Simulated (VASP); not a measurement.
Something may be wrong with this VASP 6.6.1 calculation of Ta2N.

The input INCAR:

```
ALGO     = Damped         # electronic algorithm
EDIFF    = 1E-6           # SCF threshold, eV
ENCUT    = 520            # plane-wave cutoff, eV
GGA      = PE             # functional
HFSCREEN = 0.2            # screening, 1/A
ISIF     = 2              # what is computed and relaxed
ISMEAR   = -5             # smearing method
IVDW     = 202            # dispersion correction
LASPH    = True           # aspherical terms in the spheres
LCHARG   = True           # write CHGCAR
LELF     = True           # ELF
LHFCALC  = True           # exact exchange
LREAL    = False          # projectors in reciprocal space
LVHAR    = True         
LWAVE    = False          # write WAVECAR
NELM     = 77             # most SCF steps
PREC     = Accurate       # precision mode
PRECFOCK = Fast         
SIGMA    = 0.05           # smearing width, eV
TIME     = 2.0
```

The input KPOINTS:

```
k-points
0
Gamma
  5 5 3
```

The input POSCAR:

```
Ta2N
1.0
    3.1128615060      0.0000000000      0.0000000000
   -1.5564307530      2.6958171426      0.0000000000
    0.0000000000      0.0000000000      4.8698410000
Ta N
2 1
Direct
    0.3333333333      0.6666666667      0.2547110000
    0.6666666667      0.3333333333      0.7452890000
    0.0000000000      0.0000000000      0.0000000000
```

Potentials or basis: VASP PAW PBE potentials, release 64 (Ta_pv, N).

Run with:

```sh
$ cat potpaw_PBE.64/Ta_pv/POTCAR potpaw_PBE.64/N/POTCAR > POTCAR
$ mpirun -np 1 vasp_std > vasp.out
```

OUTCAR:

```text
EDIFF = 1E-6
   ENCUT = 520
   GGA = PE
   HFSCREEN = 0.2
   ISIF = 2
   ISMEAR = -5
   IVDW = 202
   LASPH = True
   LHFCALC = True
   LREAL = False
   NELM = 77
   PREC = Accurate
   PRECFOCK = Fast
  IVDW = 202

 ion  position               nearest neighbor table
   1  0.333  0.667  0.255-   3 2.18   3 2.18   3 2.18   2 2.99   2 2.99   2 2.99   2 3.06   2 3.06
                             2 3.06
   2  0.667  0.333  0.745-   3 2.18   3 2.18   3 2.18   1 2.99   1 2.99   1 2.99   1 3.06   1 3.06
                             1 3.06
   3  0.000  0.000  0.000-   1 2.18   2 2.18   1 2.18   2 2.18   2 2.18   1 2.18

  LATTYP: Found a hexagonal cell.
 ALAT       =     3.1128615060
 C/A-ratio  =     1.5644258476

  Lattice vectors:

[... 142 lines left out ...]
  volume/ion in A,a.u.               =      13.62        91.93
  Fermi-wavevector in a.u.,A,eV,Ry     =   1.425852  2.694469 27.661374  2.033054
  Thomas-Fermi vector in A             =   2.546192
   LORBIT       =      0    0 simple, 1 ext, 2 COOP (PROOUT), +10 PAW based schemes
   GGA     = PE    functional components
   LHFCALC =     T    Hartree Fock is set to
   PRECFOCK=fast      Normal, Fast or Accurate (Low or Medium for compatibility)
   ENCUT4O =  -1.0   cutoff for four orbital integrals eV
   NKREDX  =     1    reduce k-point grid by
   NKREDY  =     1    reduce k-point grid by
   NKREDZ  =     1    reduce k-point grid by
   AEXX    =    0.2500 exact exchange contribution
   HFSCREEN=    0.2000 screening length (either q_TF or 0.3 A-1)
   HFSCREENC=   0.2000 screening length for correlation (either q_TF or 0.3 A-1)
   ENCUTFOCK=  -1.0 apply spherical cutoff to Coloumb kernel
   IVDW    =   202    specifies the selected vdW correction
   LEPSILON=     F    determine dielectric tensor
   LRPA    =     F    only Hartree local field effects (RPA)
 non-spin polarized calculation
 Fermi weights with tetrahedron method with Bloechl corrections
  energy-cutoff  :      520.00
  volume of cell :       40.87
 maximum number of plane-waves:      1108
 NGX is ok and might be reduce to    24
  NGX = 14; NGY = 14; NGZ = 24
   NGX = 11   NGY = 11   NGZ = 19

 number of electron      26.9999995 magnetization

 Free energy of the ion-electron system (eV)
  ---------------------------------------------------
  ext. energy  EPLUGINS =         0.00000000
  ---------------------------------------------------
  free energy    TOTEN  =       392.16412935 eV

  energy without entropy =      392.16412935  energy(sigma->0) =      392.16412935

------------------------ aborting loop because hard stop was set ---------------------------------------
```

On the terminal:

```text
POSCAR found type information on POSCAR TaN
 POSCAR found :  2 types and       3 ions
[... 43 lines left out ...]

 soft stop encountered!  aborting job ...
```

Problem. What happened, and what is wrong with the input?

Solution. The run was cut off at its time limit. The input holds a flaw that was put in on purpose: damping step far too long (ALGO = Damped; TIME = 2).

The VASP run behind this (3 atoms in its input) was stopped at its time limit after 6 min of wall time on one MPI rank of Intel Xeon Platinum 8488C (Sapphire Rapids). The host was shared with other jobs, which can slow a run.
